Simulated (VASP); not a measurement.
Write the native input for VASP 6.6.1 that does the following.

* Task: single point
* Functional: PBEsol
* Potentials or basis: VASP PAW PBE potentials, release 64 (Be, Te)
* Cutoff: 520 eV
* k mesh: 9 × 9 × 4
* Occupations: gaussian, width 0.02 eV
* Spin: no spin polarisation
* Dipole correction: no
* Further INCAR settings: ALGO = Fast; EDIFF = 1e-07; NBANDS = 16

The structure of BeTe lies in POSCAR:

```
BeTe
1.0
    3.9474566190      0.0000000000      0.0000000000
   -1.9737283095      3.4185977124      0.0000000000
    0.0000000000      0.0000000000      6.5198119021
Be Te
2 2
Direct
    0.6666666667      0.3333333333      0.5007799348
    0.3333333333      0.6666666667      0.0007799348
    0.6666666667      0.3333333333      0.8742210652
    0.3333333333      0.6666666667      0.3742210652
```

The cell comes from a database or a generator and needn't be the stable form of this composition.

These files were run (other wordings do the same):

INCAR

```
PREC = Accurate ; ENCUT = 520
EDIFF = 1E-7 ; ISMEAR = 0
SIGMA = 0.02 ; LREAL = F
LASPH = T ; NELM = 100
ALGO = Fast ; ISIF = 2
LWAVE = F ; LCHARG = F
GGA = PS ; NBANDS = 16
```

KPOINTS

```
regular mesh
0
Gamma
  9 9 4
```

Potentials or basis: VASP PAW PBE potentials, release 64 (Be, Te).

Run with:

```sh
$ cat potpaw_PBE.64/Be/POTCAR potpaw_PBE.64/Te/POTCAR > POTCAR
$ mpirun -np 1 vasp_std > vasp.out
```

It gave:

| Item | Value |
| --- | --- |
| Pressure | 0.3 GPa |
| Band gap on the k mesh | 2.12 eV, indirect (least direct gap 2.75 eV) |

Caveat: the PAW data sets were made with another functional, which shifts forces and pressure a little; spin-orbit coupling is left out, which moves the levels of the heavy elements; an odd mesh through Γ misses points on the zone boundary, where band edges often lie.

It took 32 s on 1 thread of Intel(R) Xeon(R) Platinum 8488C (Sapphire Rapids) (shared host), peak memory 0.22 GiB.
